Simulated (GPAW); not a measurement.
Runs of GPAW 26.7.0 on BaO2. The structure is tetragonal, space group I4/mmm (No. 139). Conventional cell: a = 3.802 Å, b = 3.802 Å, c = 6.779 Å, α = 90.00°, β = 90.00°, γ = 90.00°. Around Ba (site symmetry 4/mmm) lie 10 O at 2.65 to 2.79 Å. Around O (site symmetry 4mm) lie 1 O at 1.48 Å. 

```csv
level,potentials or basis,spin,k mesh,band points,spin axis theta (degrees),spin axis phi (degrees),soc after scf,gap on the mesh (eV),pressure (GPa),largest force (eV/Å)
LDA,"the program's PAW data sets (release 1.2.1) made for this functional, pw",off,10 × 10 × 10,60,-,-,-,1.97,-3.9,(b)
PBEsol,"PAW data sets generated in the run's folder for this functional, pw","SOC, no magnetisation",7 × 7 × 7,60,0,0,second variation,2.09,-0.5,0.22
RPBE,"the program's PAW data sets (release 1.2.1) made for this functional, pw",off,10 × 10 × 10,60,-,-,-,2.34,7.6,0.26
PBE,"GPAW PAW data sets (gpaw-data 1.2.1), pw",off,10 × 10 × 10,80,-,-,-,(a),4.1,(c)
PBEsol,"PAW data sets generated in the run's folder for this functional, pw",off,10 × 10 × 10,100,-,-,-,2.03,-0.5,0.22
```

Alike in all rows: task band structure; cell as given; cutoff (eV) 800; smearing fermi-dirac 0.05 eV.

**Question.** Estimate the missing entries.

**Answer.** (a) 2.19; (b) 0.50; (c) 0.10.

Caveats: spin-orbit coupling is left out, which moves the levels of the heavy elements (some runs); spin-orbit coupling was added after a scalar SCF, so levels and gaps hold it while energy, forces, pressure and moments don't (some runs); this program's spin-orbit splittings come out too wide for heavy elements (some runs).

A k mesh can miss the band edges, and rows without SOC leave out spin-orbit coupling on Ba.

Wall-clock times with 3 atoms in the input: LDA band structure, 3.1 min; PBE band structure, 3.5 min; PBEsol band structure (2 runs), 3.2 to 6.5 min each; RPBE band structure, 5.5 min. They ran on one thread of Arm Neoverse N1 or Arm Neoverse V1. This isn't a like-for-like benchmark. The hosts were shared with other jobs.
